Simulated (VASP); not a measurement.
Write the native input for VASP 6.6.1 that does the following.

| Item | Value |
| --- | --- |
| Task | electron localisation function |
| Functional | PBE |
| Potentials or basis | VASP PAW PBE potentials, release 64 (Fe, Na_pv, O) |
| Cutoff | 520 eV |
| k mesh | 10 × 10 × 10 |
| Occupations | gaussian, width 0.02 eV |
| Spin | collinear spin, ferromagnetic start |
| Starting moments | [3.0, 0.0, 0.0, 0.0] μB |
| Further INCAR settings | ALGO = Normal; EDIFF = 1e-06 |

The structure of NaFeO2 lies in POSCAR:

```
NaFeO2
1.0
    1.5090029946      0.8712232851      5.3370547170
   -1.5090029946      0.8712232851      5.3370547170
    0.0000000000     -1.7424465703      5.3370547170
Fe Na O
1 1 2
Direct
    0.5000000000      0.5000000000      0.5000000000
    0.0000000000      0.0000000000      0.0000000000
    0.2348611600      0.2348611600      0.2348611600
    0.7651388400      0.7651388400      0.7651388400
```

The cell is a database's computed one.

One way to write it, as run:

INCAR

```
PREC     = Accurate       # precision mode
ENCUT    = 520            # plane-wave cutoff, eV
EDIFF    = 1E-6           # SCF threshold, eV
ISMEAR   = 0              # smearing method
SIGMA    = 0.02           # smearing width, eV
LREAL    = False          # projectors in reciprocal space
LASPH    = True           # aspherical terms in the spheres
NELM     = 150            # most SCF steps
ALGO     = Normal         # electronic algorithm
ISIF     = 2              # what is computed and relaxed
LWAVE    = False          # write WAVECAR
LCHARG   = True           # write CHGCAR
ISPIN    = 2              # spin polarisation
MAGMOM   = 3 0 0 0        # initial moments
LORBIT   = 11             # projections on sites
LMAXMIX  = 4              # l up to which the mixer works
GGA      = PE             # functional
LELF     = True           # ELF
```

KPOINTS

```
Automatic mesh
0
Gamma
  10 10 10
```

Potentials or basis: VASP PAW PBE potentials, release 64 (Fe, Na_pv, O).

The run is started by

```bash
$ cat potpaw_PBE.64/Fe/POTCAR potpaw_PBE.64/Na_pv/POTCAR potpaw_PBE.64/O/POTCAR > POTCAR
$ mpirun -np 1 vasp_std > vasp.out
```

It gave:

```json
{"Pressure": "5.5 GPa", "Largest force": "0.209 eV/Å", "Band gap on the k mesh": "none (metal or under the smearing width)", "Net moment": "4.89 μB per cell", "Site moments": "Fe +3.96; Na +0.01; O +0.35 μB", "Valence electrons inside the program's atomic spheres": "Fe 6.74; Na 6.08; O 5.00"}
```

Caveat: a cell with one magnetic atom can't hold antiferromagnetic order, which such compounds often take; semilocal functionals often make such compounds metallic where correlation or magnetic order opens a gap, which also shifts bond lengths.

Wall time 6.2 min on 1 thread of Intel(R) Xeon(R) 6975P-C (Granite Rapids) (shared host), peak memory 0.4 GiB.
